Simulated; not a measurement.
# SnSb (Stistaite) (R-3m): a series of runs

Aim: see how the results for SnSb (Stistaite) move with the level of theory and the settings. Levels: LDA, PBE, PBEsol. Tasks: relaxation of cell and atoms.

Program: an electronic-structure code. These are calculated values, not measurements. Logs are shortened: lines on timing, memory, paths and dates and some standing lists are left out, and cuts for length are marked.

## Step 1: The structure

Symmetry: R-3m, No. 166, trigonal system. Conventional cell: a = 4.307 Å, b = 4.307 Å, c = 10.721 Å, α = 90.00°, β = 90.00°, γ = 120.00°. Sb (site symmetry -3m) is surrounded by 6 Sn at 3.06 Å. Around Sn (site symmetry -3m) lie 6 Sb at 3.06 Å.

## Step 2: Relaxation of cell and atoms, LDA

input.yaml reads:

```yaml
crystal:
  lattice:
    - [2.1534146819, 1.2432745463, 3.5737473948]
    - [-2.1534146819, 1.2432745463, 3.5737473948]
    - [0.0, -2.4865490925, 3.5737473948]
  atoms:
    - { symbol: Sb, position: [0.5, 0.5, 0.5] }
    - { symbol: Sn, position: [0.0, 0.0, 0.0] }
kpoints:
  mp_grid: { grid: [8, 8, 8] }
scf:
  occupations: { method: fermi_dirac, width: 0.05 }
hamiltonian:
  xc: lda
  pseudopotentials: { kind: all_electron, lapw: { basis_error: 0.001 } }
output:
  forces: true
  stress: true
relax:
  f_tol: 0.02
  max_steps: 60
  cell: {}
```

Potentials or basis: all-electron LAPW, scalar-relativistic.

The run is started by

```console
$ dft run input.yaml --threads 1 --pin off --max-ram 3072MiB --backend cpu --events-out ev --progress --plain --runs-dir out
```

Standard output:

```text
Warning: RAYON_NUM_THREADS=1 ignored (pool sized by the plan → 1); use --threads N
The last accepted step is kept in <dir> (removed where the run ends without a failure and the disk answers)
LAPW: plane waves up to 7.599 Å⁻¹, error target 1.0e-3 eV per atom; small_component_spin mean_spin; Sn in spheres of 1.490 Å, 22 of its electrons in bands, Dirac shells []; Sb in spheres of 1.480 Å, 23 of its electrons in bands, Dirac shells [] (how accurate: hamiltonian.pseudopotentials.lapw.basis_error, Limitations)
Engine: dft, x86_64-unknown-linux-gnu
Pseudopotentials: kind: all_electron
Pseudopotential: Sb, LAPW, valence charge 23, lapw/all_electron/scalar/gaussian/Sb, Koelling and Harmon's equation, gaussian nucleus
Pseudopotential: Sn, LAPW, valence charge 22, lapw/all_electron/scalar/gaussian/Sn, Koelling and Harmon's equation, gaussian nucleus
Functional definition: SPW92
  exchange = slater_x
  correlation = pw_c
Crystal: 2 atoms, lattice volume = 57.408 Å³
Basis set: ecut = 220.00234031900666 eV, 411 PW (Γ), exchange–correlation at level 2
Bands: 27, of which v1, the nominal top of the filled ones, is band 23 counted from 1 (22 counted from 0)
Symmetry: 12 space group operations
Space group: R-3m (ITA 166), of the structure as read, at distance tolerance 3.9e-5 Å
k-points: 65 of 512
Non-local potential: Sb, projectors of the file, none
Non-local potential: Sn, projectors of the file, none
Initial density: superposition of atomic densities (chi_scale 0.1, normalization cell, long waves kept (reshape's long-wave potential 0.00 eV rms))
Initial wavefunctions: plane waves of lowest kinetic energy (no species holds an atomic orbital)
Functional: x = slater, c = lda
iter 1 solved again at ethr=1.42e-4 eV; its pass at ethr=1.00e-1 eV (dr2=6.39e-2 eV) is discarded
SCF iter   1: F=—  HF=-344164.669719 eV  |F-HF|=—  |Δ(HF+E_count)|=         —  Δρ=1.04e-2  dr2=6.47e-2  ethr=1.42e-4  ⟨swp⟩=3.0  Hψ=11745  notcnv=0
preconditioner: auto → Kerker (q_TF=auto, 2.620 Å⁻¹)  [metal: Δε(μ)=0.085 eV  Ē_g=17.340 eV  σ=0.050 eV  W_gap=0.40  n_scr=14 (ndim 8)  ℏωp=21.4 eV  f_vac=0.006  D(μ)=0.67/eV (n_scr^D=0)]
SCF iter   2: F=—  HF=-344164.646786 eV  |F-HF|=—  |Δ(HF+E_count)|=   2.29e-2  Δρ=6.90e-3  dr2=3.13e-2  ethr=1.42e-4  ⟨swp⟩=2.0  Hψ=5255  notcnv=0
SCF iter   3: F=—  HF=-344164.643832 eV  |F-HF|=—  |Δ(HF+E_count)|=   2.95e-3  Δρ=3.46e-3  dr2=9.63e-3  ethr=6.96e-5  ⟨swp⟩=2.0  Hψ=5134  notcnv=0
SCF iter   4: F=—  HF=-344164.642707 eV  |F-HF|=—  |Δ(HF+E_count)|=   1.12e-3  Δρ=1.19e-3  dr2=1.50e-3  ethr=2.14e-5  ⟨swp⟩=2.0  Hψ=5134  notcnv=0
iter 5 solved again at ethr=2.98e-7 eV; its pass at ethr=3.34e-6 eV (dr2=1.34e-4 eV) is discarded
SCF iter   5: F=—  HF=-344164.642435 eV  |F-HF|=—  |Δ(HF+E_count)|=   2.72e-4  Δρ=3.78e-4  dr2=1.34e-4  ethr=2.98e-7  ⟨swp⟩=2.0  Hψ=8752  notcnv=0
SCF iter   6: F=—  HF=-344164.642388 eV  |F-HF|=—  |Δ(HF+E_count)|=   4.68e-5  Δρ=2.41e-4  dr2=4.08e-5  ethr=2.98e-7  ⟨swp⟩=2.0  Hψ=5134  notcnv=0
SCF iter   7: F=—  HF=-344164.642393 eV  |F-HF|=—  |Δ(HF+E_count)|=   4.49e-6  Δρ=7.76e-5  dr2=5.09e-6  ethr=9.07e-8  ⟨swp⟩=2.0  Hψ=5134  notcnv=0
[... 30 lines left out ...]
Basis set: ecut = 226.19910345785465 eV, 411 PW (Γ), exchange–correlation at level 2
iter 1 solved again at ethr=6.02e-10 eV; its pass at ethr=1.00e-1 eV (dr2=2.71e-7 eV) is discarded
SCF iter   1: F=—  HF=-344164.661894 eV  |F-HF|=—  |Δ(HF+E_count)|=         —  Δρ=2.49e-5  dr2=6.04e-7  ethr=6.02e-10  ⟨swp⟩=5.5  Hψ=11111  notcnv=0
preconditioner: auto → none  [insulator: Δε(μ)=0.256 eV  Ē_g=17.750 eV  σ=0.050 eV  W_gap=0.85  n_scr=14 (ndim 8)  ℏωp=21.8 eV  f_vac=0.026  D(μ)=0.36/eV (n_scr^D=0)  ε∞_Penn≈2.5]
SCF iter   2: F=—  HF=-344164.661894 eV  |F-HF|=—  |Δ(HF+E_count)|=   1.47e-7  Δρ=1.04e-5  dr2=1.01e-7  ethr=6.02e-10  ⟨swp⟩=2.0  Hψ=5084  notcnv=0
SCF iter   3: F=-344164.661894 eV  HF=-344164.661894 eV  |F-HF|=1.90e-8  |Δ(HF+E_count)|=   1.71e-8  Δρ=3.15e-6  dr2=1.21e-8  ethr=2.24e-10  ⟨swp⟩=2.0  Hψ=5087  notcnv=0
SCF 4 converged in 3 iterations: F = -344164.661894 eV  dr2 = 1.21e-8
relax step   4: F+E_penalty+E_count = -344164.66189399 eV  Δ(F+E_penalty+E_count) = -5.805e-5 eV  max|allowed force component| = 1.578e-30 eV/Å  Δτ_max = 0.0000 Å  P = -0.004 GPa  Ω = 55.065 Å³  (3 SCF iters, accepted)
iter 1 solved again at ethr=2.50e-11 eV; its pass at ethr=1.00e-1 eV (dr2=1.13e-8 eV) is discarded
SCF iter   1: F=—  HF=-344164.661897 eV  |F-HF|=—  |Δ(HF+E_count)|=         —  Δρ=3.15e-6  dr2=1.21e-8  ethr=2.50e-11  ⟨swp⟩=4.7  Hψ=13070  notcnv=0  reapply=42
SCF iter   2: F=-344164.661897 eV  HF=-344164.661897 eV  |F-HF|=2.27e-9  |Δ(HF+E_count)|=   1.17e-8  Δρ=1.13e-6  dr2=1.42e-9  ethr=2.50e-11  ⟨swp⟩=2.3  Hψ=5110  notcnv=0
SCF 5 converged in 2 iterations: F = -344164.661897 eV  dr2 = 1.42e-9
relax step   5: F+E_penalty+E_count = -344164.66189722 eV  Δ(F+E_penalty+E_count) = -3.235e-6 eV  max|allowed force component| = 1.446e-30 eV/Å  Δτ_max = 0.0000 Å  P = -0.004 GPa  Ω = 55.065 Å³  stress off target by 6.29e-3 GPa  SCF on the basis re-selected at this cell (its energy is not comparable with the rows above)  (2 SCF iters)
basis re-selected at this cell: Δ(F+E_penalty+E_count) = -3.235e-6 eV, ΔP = -0.000 GPa vs the last step (what re-selecting the basis moved, after the strain that the cell walked since its last selection, with what the two solves' SCF thresholds leave and, on support functions, any second-order correction that the steps lacked; it is no measure of the basis error at this ecutwfc). This SCF's stress stands 6.29e-3 GPa from its target on what of the cell is left free (relax.cell.stress_tol is 5.00e-2 GPa) and its largest allowed force component is 1.45e-30 eV/Å (relax.f_tol is 2.00e-2 eV/Å): within both
SCF converged after 2 iterations
Free energy (F): -344164.661897 eV
Harris-Foulkes:  -344164.661897 eV  (|F-HF|=2.27e-9)
Internal energy: -344164.657783 eV  (E = F + TS)
E sigma→0 (E₀):  -344164.659840 eV
Entropy (-TS):   -0.004114 eV (-2.057 meV/atom)
Fermi energy:    13.255568 eV
--- Per-component energies (eV) ---
  E_band       = -1579.633643
  E_kinetic    = 362250.526367
  E_xc         = -8845.351746
  E_electrostatic = -697569.832404  (all electrons and nuclei)
  E_smearing   = -0.004114  (= −TS)
  E_closure    = 0.000000  (closes the sum)
  E_atoms      = -344155.325051  (free atoms, spherical and without spin; not in F)
  Σ components = -344164.661897   (vs F -344164.661897, Δ=0.00e0)
  Basis errors (estimates in eV, not in F): energy 3.5e-4 per atom: plane waves 3.4e-4 (1.9e-4 summed), levels above the bands 3.9e-42, relativity 3.2e-9, radial functions 4.8e-6, core shells 9.3e-9; eigenvalues (radial functions only) 6.2e-7; not estimated: angular momenta, meshes, grids; target (lapw.basis_error) 1.0e-3; muffin-tin radii Sn 1.470 Å, Sb 1.459 Å
--- Forces (eV/Å), atoms counted from 1 ---
  atom   1  Sb    -0.00000000     0.00000000    -0.00000000
  atom   2  Sn    -0.00000000     0.00000000     0.00000000
  max |Σ_I F_I| component: 2.37e-30 eV/Å
--- Stress (GPa, compression-positive) ---
       -0.003441       0.000000      -0.000000
        0.000000      -0.003441      -0.000000
       -0.000000      -0.000000      -0.006289
  P = ⅓ Tr σ = -0.0044 GPa (-0.044 kbar)
--- Relaxed structure (4 steps of the walk, 4 accepted, 1 SCFs on fresh bases) ---
  F+E_penalty+E_count = -344164.66189722 eV   max|allowed force component| = 1.446e-30 eV/Å   (the final SCF, on the basis selected at the relaxed cell)
  cell:  # Å, volume = 55.0648 Å³
    - [2.1351383490970015, 1.2327227006245085, 3.4868380899537517]
    - [-2.1351383490970015, 1.2327227006245085, 3.4868380899537517]
    - [6.2580195577637e-34, -2.465445401200233, 3.4868380899709983]
  atoms:
    - { symbol: Sb, position: [0.49999999999999994, 0.49999999999999994, 0.5] }
    - { symbol: Sn, position: [6.593835229955793e-35, -1.632416344435516e-34, -4.865164107297514e-35] }
```

It took 19 s on 1 thread of AMD EPYC 9R45 (Zen 5), shared host; peak memory 0.48 GiB.

Results:

```yaml
Free_energy: -344164.6619 eV
Relaxed_volume: 27.53 Å³/atom
Relaxed_cell: a = 4.270 Å, b = 4.270 Å, c = 4.270 Å, α = 60.00°, β = 60.00°, γ = 60.00°
Space_group_after_relaxing_to_0.05_Å: Fm-3m (No. 225)
Energy_gained_by_relaxing: 9.8 meV/atom
Ionic_steps: 5
Pressure_after_relaxing: 0.0 GPa
```

The path:
```
step  energy change (eV)  largest force (eV/Å)  volume (Å³)
   1              0.0000                0.0000        57.41
   2             -0.0127                0.0000        53.71
   3             -0.0194                0.0000        55.19
   4             -0.0195                0.0000        55.06
   5             -0.0195                0.0000        55.06
```

Final structure:
```
Sb Sn
1.0
     2.13514    1.23272    3.48684
    -2.13514    1.23272    3.48684
     0.00000   -2.46545    3.48684
Sb Sn
1 1
Direct
  0.50000 0.50000 0.50000
  0.00000 0.00000 0.00000
```

Spin-orbit coupling is left out, which matters for the levels of Sb. LDA usually gives volumes a few per cent too small.

## Step 3: Relaxation of cell and atoms, PBE

Edit input.yaml of step 2 so:

```diff
@@ -13,3 +13,3 @@
 hamiltonian:
-  xc: lda
+  xc: pbe
   pseudopotentials: { kind: all_electron, lapw: { basis_error: 0.001 } }
```

Potentials or basis: all-electron LAPW, scalar-relativistic.

The run is started by

```console
$ dft run input.yaml --threads 1 --pin off --max-ram 3072MiB --backend cpu --events-out ev --progress --plain --runs-dir out
```

Run time: 20 s. Hardware: 1 thread of AMD EPYC 9R45 (Zen 5), shared host; peak memory 0.48 GiB.

Results (log left out):

```yaml
Free_energy: -344457.6152 eV
Relaxed_volume: 29.66 Å³/atom
Relaxed_cell: a = 4.378 Å, b = 4.378 Å, c = 4.378 Å, α = 60.00°, β = 60.00°, γ = 60.00°
Space_group_after_relaxing_to_0.05_Å: Fm-3m (No. 225)
Energy_gained_by_relaxing: 5.9 meV/atom
Ionic_steps: 5
Pressure_after_relaxing: 0.0 GPa
```

The path:
```tsv
step	energy change (eV)	largest force (eV/Å)	volume (Å³)
1	0.0000	0.0000	57.41
2	-0.0090	0.0000	60.34
3	-0.0117	0.0000	59.38
4	-0.0117	0.0000	59.32
5	-0.0117	0.0000	59.32
```

Final structure:
```cif
data_structure
_symmetry_space_group_name_H-M 'P 1'
_symmetry_Int_Tables_number 1
_cell_length_a 4.3775
_cell_length_b 4.3775
_cell_length_c 4.3775
_cell_angle_alpha 59.999
_cell_angle_beta 59.999
_cell_angle_gamma 59.999
_cell_volume 59.32
loop_
_atom_site_label
_atom_site_type_symbol
_atom_site_fract_x
_atom_site_fract_y
_atom_site_fract_z
_atom_site_occupancy
Sb1 Sb 0.50000 0.50000 0.50000 1
Sn1 Sn 0.00000 0.00000 0.00000 1
```

Spin-orbit coupling is left out, which matters for the levels of Sb. Zero-point motion and thermal expansion aren't in these numbers.

## Step 4: Relaxation of cell and atoms, PBEsol

Edit input.yaml of step 3 so:

```diff
@@ -13,3 +13,3 @@
 hamiltonian:
-  xc: pbe
+  xc: pbesol
   pseudopotentials: { kind: all_electron, lapw: { basis_error: 0.001 } }
```

The run is started by

```console
$ dft run input.yaml --threads 1 --pin off --max-ram 3072MiB --backend cpu --events-out ev --progress --plain --runs-dir out
```

Wall time 16 s (1 thread of AMD EPYC 9R45 (Zen 5), shared host); peak memory 0.48 GiB.

Results (log left out):

```
Free energy                            : -344306.8819 eV
Relaxed volume                         : 28.20 Å³/atom
Relaxed cell                           : a = 4.305 Å, b = 4.305 Å, c = 4.305 Å, α = 59.99°, β = 59.99°, γ = 59.99°
Space group after relaxing (to 0.05 Å) : Fm-3m (No. 225)
Energy gained by relaxing              : 2.5 meV/atom
Ionic steps                            : 4
Pressure after relaxing                : 0.0 GPa
```

Step by step:
```csv
step,energy change (eV),largest force (eV/Å),volume (Å³)
1,0.0000,0.0000,57.41
2,-0.0038,0.0000,55.77
3,-0.0050,0.0000,56.39
4,-0.0050,0.0000,56.39
```

Final structure:
```yaml
crystal:
  lattice:
    - [2.15203, 1.24248, 3.51509]
    - [-2.15203, 1.24248, 3.51509]
    - [0.00000, -2.48495, 3.51509]
  atoms:
    - { symbol: Sb, position: [0.50000, 0.50000, 0.50000] }
    - { symbol: Sn, position: [0.00000, 0.00000, 0.00000] }
```

## Step 5: Overview

```csv
level,pressure (GPa),relaxed volume (Å³/atom)
LDA,0.0,27.53
PBE,0.0,29.66
PBEsol,0.0,28.20
```

Alike in all rows: task relaxation of cell and atoms; potentials or basis all-electron LAPW, scalar-relativistic; no spin polarisation; cell relaxed; k mesh 8 × 8 × 8; smearing fermi-dirac 0.05 eV; basis error allowed 0.001 eV/atom.

Compare energies only between runs with the same functional and basis.
